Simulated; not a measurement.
input.yaml

```yaml
crystal:
  lattice:
    - [6.2188310381, 0.0, 0.0]
    - [0.0, 4.97878456, 0.0]
    - [0.0, 0.0, 25.2832766044]
  atoms:
    - { symbol: Al, position: [0.5, 0.9984424904, 0.3361906027] }
    - { symbol: Al, position: [0.0, 0.9984424904, 0.3361906027] }
    - { symbol: "N", position: [0.5, 0.6165575096, 0.3361906027] }
    - { symbol: "N", position: [0.0, 0.6165575096, 0.3361906027] }
    - { symbol: Al, position: [0.75, 0.4984424904, 0.3716927632] }
    - { symbol: Al, position: [0.25, 0.4984424904, 0.3716927632] }
    - { symbol: "N", position: [0.75, 0.1165575096, 0.3716927632] }
    - { symbol: "N", position: [0.25, 0.1165575096, 0.3716927632] }
    - { symbol: Al, position: [0.75, 0.9984424904, 0.4426970842] }
    - { symbol: Al, position: [0.25, 0.9984424904, 0.4426970842] }
    - { symbol: "N", position: [0.75, 0.6165575096, 0.4426970842] }
    - { symbol: "N", position: [0.25, 0.6165575096, 0.4426970842] }
    - { symbol: Al, position: [0.0, 0.4965493858, 0.4763028423] }
    - { symbol: Al, position: [0.5, 0.4965493858, 0.4763028423] }
    - { symbol: "N", position: [0.0, 0.1161930133, 0.4771841548] }
    - { symbol: "N", position: [0.5, 0.1161930133, 0.4771841548] }
    - { symbol: Al, position: [0.0, 1.0043842864, 0.5518683905] }
    - { symbol: Al, position: [0.5, 1.0043842864, 0.5518683905] }
    - { symbol: "N", position: [0.0, 0.6226538857, 0.5492813063] }
    - { symbol: "N", position: [0.5, 0.6226538857, 0.5492813063] }
    - { symbol: Al, position: [0.25, 0.4727202212, 0.5743980599] }
    - { symbol: Al, position: [0.75, 0.4727202212, 0.5743980599] }
    - { symbol: "N", position: [0.25, 0.1199057879, 0.58287002] }
    - { symbol: "N", position: [0.75, 0.1199057879, 0.58287002] }
    - { symbol: Au, position: [0.7596481155, 0.4797500494, 0.676212352], spin: 1.0 }
basis:
  ecutwfc: 420
kpoints:
  mp_grid: { grid: [5, 6, 1] }
hamiltonian:
  xc: pbe
  dispersion: d3bj
scf:
  occupations: { method: gaussian, width: 0.05 }
output:
  forces: true
  eigenvalues: true
  populations: true
  write_density: true
  write_potential: true
  elf: true
  volumetric_format: npy
magnetization:
  spin_polarized: true
relax:
  adjacent_minimum: "off"
  f_tol: 0.02
  max_steps: 70
  constraints: [{ sites: [0, 1, 2, 3, 4, 5, 6, 7, 8, 9, 10, 11] }]
efield:
  axis: 3
  dipole_correction: true
  ramp_width: 0.04
```

Command:
```bash
dft run input.yaml --threads 4 --pin off --max-ram 10240MiB --backend cpu --events-out ev --progress --plain --runs-dir out
```

All numbers below come from DFT PBE+D3(BJ), scalar-relativistic, plane waves, PAW.

From the run's log, abridged:

```
Pseudopotentials: kind: paw
Pseudopotential: Al, paw, valence charge 3, recommended cutoff 420 eV (normal)
Pseudopotential: N, paw, valence charge 5, recommended cutoff 420 eV (normal)
Pseudopotential: Au, paw, valence charge 19, recommended cutoff 420 eV (normal)
Functional definition: PBE
Crystal: 25 atoms, lattice volume = 782.826 Å³
Basis set: ecut = 420 eV, 15353 PW (Γ), exchange–correlation on 90×72×360 points (8 copies of the dense FFT grid, shifted against one another)
Bands: 83, of which v1, the nominal top of the filled ones, is band 58 counted from 1 (57 counted from 0)
Symmetry: 1 space group operations
k-points: 16 of 30 (time reversal used)
Initial density: superposition of atomic densities (neutral atoms: chi_scale 0, normalization atom)
Starting moments: Σ|m| = 1 μB on 1 of 25 sites
Initial wavefunctions: pseudopotential atomic-orbital guess
Functional: x = pbe(κ = 0.804, μ = 0.21951497), c = pbe(β = 0.06672455)
SCF iter   1: F=—  HF=-24270.637083 eV  |F-HF|=—  |Δ(HF+E_count)|=         —  Δρ=5.46e-2 (↑5.46e-2 ↓5.34e-2) dr2=1.29e2  dr2_m=3.07e-1  M=0.568 μB ∫|m|=0.616 μB  β_m=0.30  ethr=3.10e-3  p=0.000 e·Å  D=6.97e-7 V/Å  ΔV_dip= 0.00 eV  dr2_dipole=4.30e-1  V_vac-E_F(+/−)=6.77/6.77 eV  ⟨swp⟩=8.7  Hψ=13713  notcnv=0  defer=275
efield: sawtooth ramp at fractional position 0.9862 (placed from the atoms, in the widest stretch of the axis that holds none; the zero of the levels goes with the place), width 0.0400; the density the first Hamiltonian is built on has a dipole p = 0.000 e·Å; the dipole correction subtracts the counter field D = 6.97e-7 V/Å, which shifts the + side's vacuum level by  0.00 eV against the − side's; the planar-averaged density in the ramp window peaks in size at 1.7e-6 e/Å³
spin=Collinear: LDOS preconditioning applied to the charge; magnetization (m = ρ↑ − ρ↓) channel mixes plain (no charge-response kernel on spin).
SCF iter   2: F=—  HF=-24240.120373 eV  |F-HF|=—  |Δ(HF+E_count)|=    3.05e1  Δρ=2.22e-2 (↑2.22e-2 ↓2.02e-2) dr2=3.11e1  dr2_m=2.03e-1  M=0.428 μB ∫|m|=0.496 μB  β_m=0.30  ethr=3.10e-3  p=-0.372 e·Å  D=-8.61e-2 V/Å  ΔV_dip=2.18 eV  dr2_dipole=4.29e0  V_vac-E_F(+/−)=6.50/4.32 eV  ⟨swp⟩=4.2  Hψ=6335  notcnv=0  defer=652  κ⁻¹=1.0e0(r=1)
SCF iter   3: F=—  HF=-24235.934696 eV  |F-HF|=—  |Δ(HF+E_count)|=    4.19e0  Δρ=1.33e-2 (↑1.33e-2 ↓1.17e-2) dr2=1.23e1  dr2_m=1.21e-1  M=0.457 μB ∫|m|=0.543 μB  β_m=0.30  ethr=3.10e-3  p=-0.427 e·Å  D=-9.87e-2 V/Å  ΔV_dip=2.50 eV  dr2_dipole=3.41e0  V_vac-E_F(+/−)=6.18/3.68 eV  ⟨swp⟩=3.5  Hψ=5041  notcnv=0  defer=617  κ⁻¹=4.0e-2(r=2)
SCF iter   4: F=—  HF=-24234.549472 eV  |F-HF|=—  |Δ(HF+E_count)|=    1.39e0  Δρ=6.79e-3 (↑6.79e-3 ↓5.74e-3) dr2=1.94e0  dr2_m=8.10e-2  M=0.835 μB ∫|m|=0.838 μB  β_m=0.30  ethr=3.10e-3  p=-0.301 e·Å  D=-6.95e-2 V/Å  ΔV_dip=1.76 eV  dr2_dipole=3.19e-1  V_vac-E_F(+/−)=5.61/3.85 eV  ⟨swp⟩=4.2  Hψ=4557  notcnv=0  defer=603  κ⁻¹=2.2e-3(r=3)
SCF iter   5: F=—  HF=-24234.340109 eV  |F-HF|=—  |Δ(HF+E_count)|=   2.09e-1  Δρ=4.36e-3 (↑4.36e-3 ↓3.94e-3) dr2=6.07e-1  dr2_m=6.37e-2  M=0.935 μB ∫|m|=0.939 μB  β_m=0.30  ethr=1.69e-3  p=-0.297 e·Å  D=-6.88e-2 V/Å  ΔV_dip=1.74 eV  dr2_dipole=2.02e-1  V_vac-E_F(+/−)=5.44/3.71 eV  ⟨swp⟩=2.6  Hψ=3337  notcnv=0  defer=630  κ⁻¹=2.1e-3(r=4)
SCF iter   6: F=—  HF=-24234.316647 eV  |F-HF|=—  |Δ(HF+E_count)|=   2.35e-2  Δρ=3.65e-3 (↑3.48e-3 ↓3.65e-3) dr2=2.54e-1  dr2_m=5.35e-2  M=0.986 μB ∫|m|=0.995 μB  β_m=1.06  ethr=5.28e-4  p=-0.247 e·Å  D=-5.71e-2 V/Å  ΔV_dip=1.44 eV  dr2_dipole=8.69e-2  V_vac-E_F(+/−)=5.35/3.91 eV  ⟨swp⟩=3.9  Hψ=3815  notcnv=0  defer=630
Mixer restart at iter 6: flushing history
spin-set hold released at iteration 6 (site moments contracting): the magnetisation degrees of freedom join the quasi-Newton model from the next iteration; the mixer history was flushed
SCF iter   7: F=—  HF=-24234.332601 eV  |F-HF|=—  |Δ(HF+E_count)|=   1.60e-2  Δρ=1.86e-3 (↑1.58e-3 ↓1.86e-3) dr2=1.15e-1  dr2_m=3.32e-3  M=1.000 μB ∫|m|=1.035 μB  β_m=0.40  ethr=2.21e-4  p=-0.206 e·Å  D=-4.76e-2 V/Å  ΔV_dip=1.20 eV  dr2_dipole=3.14e-2  V_vac-E_F(+/−)=5.38/4.17 eV  ⟨swp⟩=2.1  Hψ=4299  notcnv=0  defer=667
density mixer auto → msr1: a metal under ldos (density of states about μ 0.34 of a free-electron gas's, 102 screened modes)
SCF iter   8: F=—  HF=-24234.324553 eV  |F-HF|=—  |Δ(HF+E_count)|=   8.05e-3  Δρ=1.34e-3 (↑1.34e-3 ↓9.75e-4) dr2=2.42e-2  dr2_m=5.23e-3  M=1.000 μB ∫|m|=1.067 μB  β_m=0.64  ethr=1.00e-4  p=-0.158 e·Å  D=-3.65e-2 V/Å  ΔV_dip=0.92 eV  dr2_dipole=3.61e-3  V_vac-E_F(+/−)=5.40/4.48 eV  ⟨swp⟩=2.5  Hψ=3642  notcnv=0  defer=667
SCF iter   9: F=—  HF=-24234.335540 eV  |F-HF|=—  |Δ(HF+E_count)|=   1.10e-2  Δρ=5.27e-4 (↑5.27e-4 ↓4.88e-4) dr2=1.18e-2  dr2_m=3.85e-4  M=1.000 μB ∫|m|=1.061 μB  β_m=0.56  ethr=2.11e-5  p=-0.151 e·Å  D=-3.49e-2 V/Å  ΔV_dip=0.88 eV  dr2_dipole=2.30e-3  V_vac-E_F(+/−)=5.44/4.56 eV  ⟨swp⟩=2.2  Hψ=4755  notcnv=0  defer=671
SCF iter  10: F=—  HF=-24234.333885 eV  |F-HF|=—  |Δ(HF+E_count)|=   1.66e-3  Δρ=1.64e-4 (↑1.64e-4 ↓1.59e-4) dr2=1.46e-3  dr2_m=8.42e-5  M=1.000 μB ∫|m|=1.061 μB  β_m=0.61  ethr=1.02e-5  p=-0.137 e·Å  D=-3.17e-2 V/Å  ΔV_dip=0.80 eV  dr2_dipole=4.73e-4  V_vac-E_F(+/−)=5.45/4.64 eV  ⟨swp⟩=2.0  Hψ=3475  notcnv=0  defer=671
SCF iter  11: F=—  HF=-24234.333873 eV  |F-HF|=—  |Δ(HF+E_count)|=   1.20e-5  Δρ=6.75e-5 (↑6.75e-5 ↓6.65e-5) dr2=4.63e-4  dr2_m=1.65e-5  M=1.000 μB ∫|m|=1.060 μB  β_m=0.65  ethr=1.27e-6  p=-0.135 e·Å  D=-3.13e-2 V/Å  ΔV_dip=0.79 eV  dr2_dipole=2.60e-4  V_vac-E_F(+/−)=5.45/4.66 eV  ⟨swp⟩=2.1  Hψ=3496  notcnv=0  defer=671
SCF iter  12: F=—  HF=-24234.333824 eV  |F-HF|=—  |Δ(HF+E_count)|=   4.85e-5  Δρ=3.63e-5 (↑3.30e-5 ↓3.63e-5) dr2=7.56e-5  dr2_m=3.21e-6  M=1.000 μB ∫|m|=1.060 μB  β_m=0.65  ethr=4.03e-7  p=-0.129 e·Å  D=-2.99e-2 V/Å  ΔV_dip=0.76 eV  dr2_dipole=2.03e-5  V_vac-E_F(+/−)=5.44/4.69 eV  ⟨swp⟩=2.0  Hψ=3063  notcnv=0  defer=671
SCF iter  13: F=—  HF=-24234.333817 eV  |F-HF|=—  |Δ(HF+E_count)|=   6.96e-6  Δρ=1.80e-5 (↑1.80e-5 ↓1.75e-5) dr2=1.61e-5  dr2_m=6.80e-7  M=1.000 μB ∫|m|=1.060 μB  β_m=0.66  ethr=6.57e-8  p=-0.128 e·Å  D=-2.96e-2 V/Å  ΔV_dip=0.75 eV  dr2_dipole=4.17e-6  V_vac-E_F(+/−)=5.44/4.69 eV  ⟨swp⟩=2.0  Hψ=3397  notcnv=0  defer=671
SCF iter  14: F=—  HF=-24234.333824 eV  |F-HF|=—  |Δ(HF+E_count)|=   6.55e-6  Δρ=9.21e-6 (↑9.21e-6 ↓9.02e-6) dr2=3.53e-6  dr2_m=1.33e-7  M=1.000 μB ∫|m|=1.060 μB  β_m=0.66  ethr=8.70e-9  p=-0.127 e·Å  D=-2.94e-2 V/Å  ΔV_dip=0.74 eV  dr2_dipole=2.89e-8  V_vac-E_F(+/−)=5.44/4.70 eV  ⟨swp⟩=37.6  Hψ=36856  notcnv=0
   ...
SCF iter   6: F=—  HF=-24234.808903 eV  |F-HF|=—  |Δ(HF+E_count)|=   3.69e-7  Δρ=5.05e-6 (↑5.05e-6 ↓5.02e-6) dr2=4.74e-7  dr2_m=2.67e-9  M=1.000 μB ∫|m|=1.071 μB  β_m=1.20  ethr=2.11e-9  p=-0.144 e·Å  D=-3.33e-2 V/Å  ΔV_dip=0.84 eV  dr2_dipole=1.38e-10  V_vac-E_F(+/−)=4.79/3.95 eV  ⟨swp⟩=1.8  Hψ=2998  notcnv=0  defer=668  κ⁻¹=4.5e-4(r=5)
SCF iter   7: F=-24234.808903 eV  HF=-24234.808903 eV  |F-HF|=5.47e-8  |Δ(HF+E_count)|=   1.91e-7  Δρ=2.03e-6 (↑1.91e-6 ↓2.03e-6) dr2=7.10e-8  dr2_m=9.58e-10  M=1.000 μB ∫|m|=1.071 μB  β_m=1.20  ethr=8.70e-11  p=-0.144 e·Å  D=-3.34e-2 V/Å  ΔV_dip=0.84 eV  dr2_dipole=3.91e-10  V_vac-E_F(+/−)=4.79/3.95 eV  ⟨swp⟩=19.5  Hψ=23610  notcnv=0  κ⁻¹=5.9e-5(r=6)
SCF iter   8: F=-24234.808903 eV  HF=-24234.808903 eV  |F-HF|=1.54e-8  |Δ(HF+E_count)|=   5.38e-8  Δρ=9.29e-7 (↑9.29e-7 ↓9.10e-7) dr2=1.36e-8  dr2_m=2.42e-10  M=1.000 μB ∫|m|=1.071 μB  ethr=6.18e-11  p=-0.144 e·Å  D=-3.34e-2 V/Å  ΔV_dip=0.84 eV  dr2_dipole=1.82e-11  V_vac-E_F(+/−)=4.79/3.95 eV  ⟨swp⟩=10.3  Hψ=17940  notcnv=0
SCF 8 converged in 8 iterations: F = -24234.808903 eV  dr2 = 1.36e-8
relax step   8: F+E_penalty+E_count = -24234.80890316 eV  Δ(F+E_penalty+E_count) = -5.354e-4 eV  max|allowed force component| = 9.466e-3 eV/Å  Δτ_max = 0.0156 Å  (8 SCF iters, accepted)
WARN: The output density's exchange-correlation potential varies sharply where the density is thin. Do not read a vacuum level from v_tot or v_xc, or from such a field of the output density. On a cell that repeats whose density bears no net charge and no dipole along the vacuum's axis use v_es (v_loc + v_h of the components); under efield.dipole_correction with no amplitude use v_es + v_field, which holds any external_charges[].barrier, or the levels of the report's work_function block, which leave it out; under a non-zero efield.amplitude the vacuum is tilted and has no level; on a cell that repeats and bears such a dipole with no correction it is tilted too, and efield.dipole_correction wi ...
SCF converged after 8 iterations
Stability not checked: this state was not tested for a lower state beside it, because the mixer in use, unlike msr1, does not test its closes by its own steps (another_mixer; see scf.mixing.algorithm and scf.lower_state_search)
Magnetization: 1.0000 μB (58.0000 up, 57.0000 down)
Absolute magnetization: 1.0778 μB (∫|ρ↑−ρ↓|, with the PAW one-centre terms)
Spin contamination: 0.0037 ħ² per cell (⟨S²⟩ above its minimum at these occupations)
Per-site moments (μB) at R_I (Å): [(0.00025589, 0.77924809), (0.00025620, 0.77924809), (0.00027627, 0.77924809), (0.00027760, 0.77924809), (2.02125413e-5, 0.77924809), (-6.13740550e-6, 0.77924809), (0.00030914, 0.77924809), (0.00100074, 0.77924809), (-5.25843129e-5, 0.77433141), (0.00118872, 0.77513344), (0.00036968, 0.77225919), (0.00132870, 0.77360039), (1.73416166e-5, 0.77225919), (1.47115668e-5, 0.77230303), (0.01196267, 0.77433141), (0.01200354, 0.77435950), (0.00148852, 0.75222953), (0.00151293, 0.75220466), (0.00461061, 0.76008986), (0.00456787, 0.76012851), (0.00017261, 0.73155816), (0.00109553, 0.76357755), (0.00175249, 0.73155816), (0.23402881, 0.76144678), (0.18899332, 0.96010647) ...
Free energy (F): -24234.808903 eV
Harris-Foulkes:  -24234.808903 eV  (|F-HF|=1.54e-8)
Internal energy: -24234.808903 eV  (E = F + TS)
E sigma→0 (E₀):  -24234.808903 eV
Fermi energy:    0.360004 eV
Dipole field:    D = -0.033350 V/Å  (p = -0.144278 e·Å, saw-weighted, corrected)
Work function:   Φ+ = 4.7922 eV   Φ− = 3.9490 eV
Levels:          The Fermi level and band energies are counted from a zero that moves with the ramp; work functions are not
--- Per-component energies (eV) ---
  E_band       = -1171.605845
  E_kinetic    = 2501.157017
  E_local      = -67761.321891  (includes V_loc(G=0)·N_el)
  E_nonlocal   = 741.705101
  E_hartree    = 32773.534973
  E_xc         = -1440.672954
  E_vxc        = -1557.607179  (∫ρ·V_xc dr)
  E_paw        = -16848.098607  (= ΣΔE_a)
  E_vpaw       = -641.391644  (= ΣTr[D̂ρ^β])
  E_aug_tail   = 0.002608  (compensation charges beyond the density's cutoff)
  E_efield     = 0.002406  (sawtooth field / dipole correction)
  E_vefield    = -1.217085  (∫n·V_field dr)
  E_ewald      = 25804.091504
  E_disp       = -5.209061  (pairwise vdW)
  E_smearing   =  0.000000  (= −TS)
--- Forces (eV/Å), atoms counted from 1 ---
  atom   1  Al     0.00189594    -1.81649289     1.85898052
  atom   2  Al    -0.00189363    -1.81644747     1.85915175
  atom   3  N     -0.00015404     0.80104519     0.34211504
  atom   4  N      0.00016338     0.80096348     0.34229003
  atom   5  Al    -0.00033917     1.03062292    -1.68641437
  atom   6  Al     0.00034728     1.03390861    -1.67993721
  atom   7  N     -0.00014460     0.32014211    -1.27430480
  atom   8  N      0.00020932     0.32077413    -1.26335634
  atom   9  Al    -0.00042593    -0.35397314     0.29969792
  atom  10  Al     0.00102606    -0.33947934     0.24339868
  atom  11  N     -0.00131061     0.01789743     0.47818825
  atom  12  N      0.00152674     0.00291792     0.48735938
  atom  13  Al    -0.00006511    -0.00150302    -0.00715201
  atom  14  Al     0.00004261    -0.00167317    -0.00745779
  atom  15  N     -0.00020686    -0.00236906     0.00941105
  atom  16  N      0.00021356    -0.00239658     0.00941996
  atom  17  Al    -0.00260015    -0.00131466    -0.00921365
  atom  18  Al     0.00270880    -0.00130308    -0.00946639
  atom  19  N     -0.00011252     0.00188495     0.00181720
  atom  20  N      0.00023560     0.00204314     0.00177023
  atom  21  Al    -0.00005930     0.00711979    -0.00092569
  atom  22  Al     0.00020583    -0.00091806    -0.00435186
  atom  23  N      0.00004639    -0.00252673     0.00089281
  atom  24  N      0.00012319     0.00315858     0.00171999
  atom  25  Au    -0.00143769    -0.00201367     0.00638960
--- Band table (eV; the first three rows and the last of 32) ---
  k-point 0 ↑: bands = ["-104.1653", "-55.8629", "-55.6209", "-55.4277", "-16.3018", "-15.6437", "-14.7866", "-14.7729", "-14.7711", "-14.2120", "-13.9605", "-13.8877", "-13.8771", "-13.3196", "-12.9152", "-12.6497", "-7.0357", "-6.4990", "-6.4068", "-6.3891", "-6.1952", "-5.6607", "-5.6257", "-5.2106", "-5.1538", "-5.0240", "-4.8371", "-4.8161", "-4.7071", "-4.4394", "-4.2568", "-4.1041", "-3.9779", "-3.7074", "-3.3755", "-3.1529", "-3.0553", "-2.9978", "-2.9862", "-2.8302", "-2.8188", "-2.6918", "-2.6407", "-2.6008", "-2.4041", "-2.3700", "-2.2602", "-2.2102", "-2.1536", "-1.8692", "-1.6753", "-1.4702", "-1.4499", "-1.1455", "-0.9545", "-0.8489", "-0.6957", "-0.0799", "0.9083", "2.2959", " ...
  k-point 1 ↑: bands = ["-104.1653", "-55.8629", "-55.6209", "-55.4277", "-16.2030", "-15.5729", "-14.7563", "-14.7264", "-14.7255", "-14.3762", "-14.0023", "-13.9437", "-13.9230", "-13.3511", "-12.9971", "-12.6331", "-6.7347", "-6.6420", "-6.5377", "-6.5208", "-6.0753", "-5.9733", "-5.9595", "-5.5324", "-5.3648", "-5.0525", "-4.8093", "-4.4224", "-4.2911", "-4.2445", "-4.1116", "-4.0764", "-3.8665", "-3.7330", "-3.3126", "-3.1884", "-2.9682", "-2.8865", "-2.7761", "-2.7354", "-2.6706", "-2.6318", "-2.5116", "-2.4836", "-2.4353", "-2.3864", "-2.2559", "-2.2144", "-2.0533", "-1.9556", "-1.9429", "-1.6614", "-1.4972", "-1.1602", "-0.9647", "-0.8560", "-0.7408", "-0.0100", "1.0774", "2.1780", " ...
  k-point 2 ↑: bands = ["-104.1653", "-55.8629", "-55.6209", "-55.4277", "-15.9235", "-15.4185", "-14.7710", "-14.7091", "-14.6189", "-14.6069", "-14.1194", "-14.0825", "-14.0123", "-13.3879", "-13.1692", "-12.5991", "-6.8522", "-6.7248", "-6.6241", "-6.4549", "-6.3685", "-6.0244", "-5.9837", "-5.8310", "-5.5713", "-5.5112", "-4.7178", "-4.2436", "-4.0130", "-3.9513", "-3.5907", "-3.4652", "-3.4560", "-3.4137", "-3.1890", "-3.1334", "-3.0861", "-3.0356", "-2.8509", "-2.7719", "-2.6173", "-2.6007", "-2.5260", "-2.3541", "-2.2358", "-2.2183", "-2.1562", "-2.1468", "-2.1166", "-2.1120", "-2.0085", "-1.8725", "-1.5952", "-1.1410", "-1.0171", "-0.8339", "-0.6944", "0.0383", "1.1676", "2.1503", "2 ...
  k-point 15 ↓: bands = ["-104.0739", "-55.7297", "-55.4758", "-55.3706", "-15.8391", "-15.4554", "-15.2661", "-14.9786", "-14.5086", "-14.2806", "-14.1223", "-13.9622", "-13.6207", "-13.3239", "-12.8654", "-12.7516", "-6.3694", "-6.1607", "-6.0834", "-5.9601", "-5.8206", "-5.7610", "-5.5721", "-5.3779", "-5.2324", "-5.0353", "-4.8448", "-4.5467", "-4.4099", "-4.3134", "-4.1819", "-4.0816", "-3.8906", "-3.7544", "-3.6173", "-3.5751", "-3.5198", "-3.2413", "-3.1641", "-3.0620", "-2.9374", "-2.6623", "-2.5305", "-2.5111", "-2.3299", "-2.2179", "-2.1136", "-2.0286", "-1.9360", "-1.8651", "-1.8322", "-1.7564", "-1.5828", "-1.5046", "-1.1254", "-0.8409", "-0.8382", "0.9067", "1.4270", "1.7233", " ...
--- Relaxed structure (8 steps of the walk, 8 accepted, 0 SCFs on fresh bases) ---
  F+E_penalty+E_count = -24234.80890316 eV   max|allowed force component| = 9.466e-3 eV/Å
  atoms:
    - { symbol: Al, position: [0.5, 0.99844249, 0.33619060] }
    - { symbol: Al, position: [0.0, 0.99844249, 0.33619060] }
    - { symbol: N, position: [0.5, 0.6165575096, 0.33619060] }
    - { symbol: N, position: [0.0, 0.6165575096, 0.33619060] }
    - { symbol: Al, position: [0.75000000, 0.4984424904, 0.37169276] }
    - { symbol: Al, position: [0.25, 0.4984424904, 0.37169276] }
    - { symbol: N, position: [0.75000000, 0.11655750, 0.37169276] }
    - { symbol: N, position: [0.25, 0.11655750, 0.37169276] }
    - { symbol: Al, position: [0.75000000, 0.99844249, 0.44269708] }
    - { symbol: Al, position: [0.25, 0.99844249, 0.44269708] }
    - { symbol: N, position: [0.75000000, 0.6165575096, 0.44269708] }
    - { symbol: N, position: [0.25, 0.6165575096, 0.44269708] }
    - { symbol: Al, position: [-0.00031506, 0.49798110, 0.47684388] }
    - { symbol: Al, position: [0.50031626, 0.49798773, 0.47685442] }
    - { symbol: N, position: [-0.00018884, 0.11710391, 0.47720609] }
    - { symbol: N, position: [0.50019574, 0.11709281, 0.47721639] }
    - { symbol: Al, position: [0.00597283, 1.00317059, 0.55074827] }
    - { symbol: Al, position: [0.49404472, 1.00316742, 0.55076644] }
    - { symbol: N, position: [0.00122370, 0.62343841, 0.54916422] }
    - { symbol: N, position: [0.49877645, 0.62341306, 0.54919148] }
    - { symbol: Al, position: [0.24996188, 0.47617095, 0.57613354] }
    - { symbol: Al, position: [0.75002963, 0.49304523, 0.57906197] }
    - { symbol: N, position: [0.24999512, 0.12178442, 0.58321473] }
    - { symbol: N, position: [0.75002728, 0.12125483, 0.57949802] }
    - { symbol: Au, position: [0.75106112, 0.28690036, 0.66558309] }
--- Löwdin populations: 25 sites ---
  site symbol q [e]    m [muB]
     0     Al      1.8925     0.0020
     1     Al      1.8925     0.0020
     2      N      5.9775     0.0003
     3      N      5.9775     0.0003
     4     Al      1.9370     0.0002
     5     Al      1.9373     0.0000
     6      N      6.0350     0.0003
     7      N      6.0346     0.0013
     8     Al      1.8932    -0.0006
     9     Al      1.8969     0.0038
    10      N      6.0466     0.0004
    11      N      6.0458     0.0014
    12     Al      1.9093     0.0004
    13     Al      1.9094     0.0004
    14      N      6.0379     0.0157
    15      N      6.0378     0.0157
    16     Al      1.9029     0.0034
    17     Al      1.9028     0.0035
    18      N      6.0524     0.0060
    19      N      6.0522     0.0059
    20     Al      1.8225     0.0090
    21     Al      2.0326     0.0303
    22      N      6.0483     0.0028
    23      N      5.9747     0.3621
    24     Au     18.8084     0.4941
  spilling = 0.008196 (of n_electrons = 115.000000)
```

The relaxation met its thresholds.

It took 8.9 min on 4 threads of Intel(R) Xeon(R) Platinum 8488C (Sapphire Rapids), with other jobs on the host, peak memory 2.7 GiB.

Spin-orbit coupling is left out, which matters for the bands of heavy elements.